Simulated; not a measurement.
**CdAg: one input, then a changed one**

The cell is COD entry 9008796, as deposited and not checked against the literature; nothing was relaxed.

First run: DFT, PBE, all-electron LAPW, scalar-relativistic.

Command: `dft run input.yaml --threads 1 --pin off --max-ram 2048MiB --backend cpu --events-out ev --progress --plain --runs-dir out` The run took 35 s on 1 thread of Arm Neoverse V1, on a shared host, peak memory 0.54 GiB.

```yaml
crystal:
  lattice:
    - [3.33, 0.0, 0.0]
    - [0.0, 3.33, 0.0]
    - [0.0, 0.0, 3.33]
  atoms:
    - { symbol: Cd, position: [0.5, 0.5, 0.5] }
    - { symbol: Ag, position: [0.0, 0.0, 0.0] }
kpoints:
  mp_grid: { grid: [12, 12, 12] }
scf:
  occupations: { method: fermi_dirac, width: 0.05 }
hamiltonian:
  xc: pbe
  pseudopotentials:
    kind: all_electron
    lapw: { basis_error: 0.00025 }
    nuclear_model: point
output:
  forces: true
  stress: true
  eigenvalues: true
```

Result: converged; pressure 4.41 GPa; 10 SCF iterations.

The input is then changed:

```diff
@@ -8,5 +8,5 @@
     - { symbol: Ag, position: [0.0, 0.0, 0.0] }
 kpoints:
-  mp_grid: { grid: [12, 12, 12] }
+  mp_grid: { grid: [12, 12, 12], shift: [0.5, 0.5, 0.5] }
 scf:
   occupations: { method: fermi_dirac, width: 0.05 }
```

**Question.** Predict the outcome of the changed run.

**Answer.** It converged; energy at zero smearing -1.3 meV/atom from the first run; pressure 4.25 GPa; 10 SCF iterations.
